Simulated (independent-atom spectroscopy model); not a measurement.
CsPd₂F₅: microprobe k-ratios

Material: CsPd₂F₅, density 5.373 g/cm³ (from a cell in the Crystallography Open Database). Simulated microprobe data: single-scattering Monte Carlo (8000 tracks, Dirac elastic cross sections, Joy-Luo stopping), k-ratios against notional pure-element standards, absorption on the way out, no fluorescence or Coster-Kronig feeding. H to Be give no line. Absorption of lines under 1 keV comes from tables that are poor there, so their k-ratios are uncertain by tens of per cent; lines near an edge of the matrix are ill-defined too.

Input settings:

```yaml
task: "epma"
elements: ["Cs", "Pd", "F"]
counts: [1, 2, 5]
density: 5.373   # g/cm^3
beam_energy: 20.0   # keV
take_off_angle: 40   # deg
```

Beam 20 keV at normal incidence, take-off angle 40°.

```csv
line,mass share (%),k-ratio,k / mass fraction,escaping fraction,mean depth (nm)
Cs Lα,30.2,0.247,0.82,0.79,480
Pd Lα,48.3,0.448,0.93,0.78,510
F Kα,21.6,0.0446,0.21,0.11,570
```

Run: 0.81 s of CPU time on 1 thread of Intel(R) Xeon(R) Processor @ 2.60GHz (shared host), peak memory 0.87 GiB. The time includes the standards where they had not yet been cached.
